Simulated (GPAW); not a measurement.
Crystal: SrNbO3.

```
Nb Sr O
1.0
     4.06969    0.00000    0.00000
     0.00000    4.06969    0.00000
     0.00000    0.00000    4.06969
Nb Sr O
1 1 3
Cartesian
  0.0000 0.0000 0.0000
  2.0348 2.0348 2.0348
  2.0348 0.0000 0.0000
  0.0000 0.0000 2.0348
  0.0000 2.0348 0.0000
```

The cell comes from a database or a generator and needn't be the stable form of this composition.

| Item | Value |
| --- | --- |
| Program | GPAW 26.7.0 |
| Task | relaxation of cell and atoms |
| Functional | PBEsol |
| Potentials or basis | PAW data sets generated in the run's folder for this functional |
| Cutoff | 800 eV |
| Basis | pw |
| k mesh | 6 × 6 × 6 |
| Occupations | fermi-dirac, width 0.05 eV |
| Spin | no spin polarisation |

At the start: pressure -7.5 GPa; volume 13.48 Å³/atom.

Task: Where does the relaxation end?

Result: Over 4 steps the energy falls by 13.7 meV/atom and the volume is 12.90 Å³/atom (-4.3 %); space group Pm-3m (No. 221, to 0.05 Å).

The path:
```
step  energy change (eV)  largest force (eV/Å)  pressure (GPa)  volume (Å³)
   1              0.0000                0.0000           -7.49        67.40
   2             -0.0158                0.0000           -6.65        67.04
   3             -0.0683                0.0000            0.40        64.38
   4             -0.0683                0.0000           -0.02        64.52
```

Final structure:
```cif
data_structure
_symmetry_space_group_name_H-M 'P 1'
_symmetry_Int_Tables_number 1
_cell_length_a 4.0108
_cell_length_b 4.0108
_cell_length_c 4.0108
_cell_angle_alpha 90.000
_cell_angle_beta 90.000
_cell_angle_gamma 90.000
_cell_volume 64.52
loop_
_atom_site_label
_atom_site_type_symbol
_atom_site_fract_x
_atom_site_fract_y
_atom_site_fract_z
_atom_site_occupancy
Nb1 Nb 0.00000 0.00000 0.00000 1
Sr1 Sr 0.50000 0.50000 0.50000 1
O1 O 0.50000 0.00000 0.00000 1
O2 O 0.00000 0.00000 0.50000 1
O3 O 0.00000 0.50000 0.00000 1
```

Caveat: the real-space grid changes only in steps as the cell moves; an odd number of electrons without spin polarisation forces a metal; a magnetic or distorted state may lie lower.

The PBEsol cell relaxation behind this (5 atoms in its input) needed 2.3 min of wall time on one thread of Arm Neoverse V2. The host was shared with other jobs.
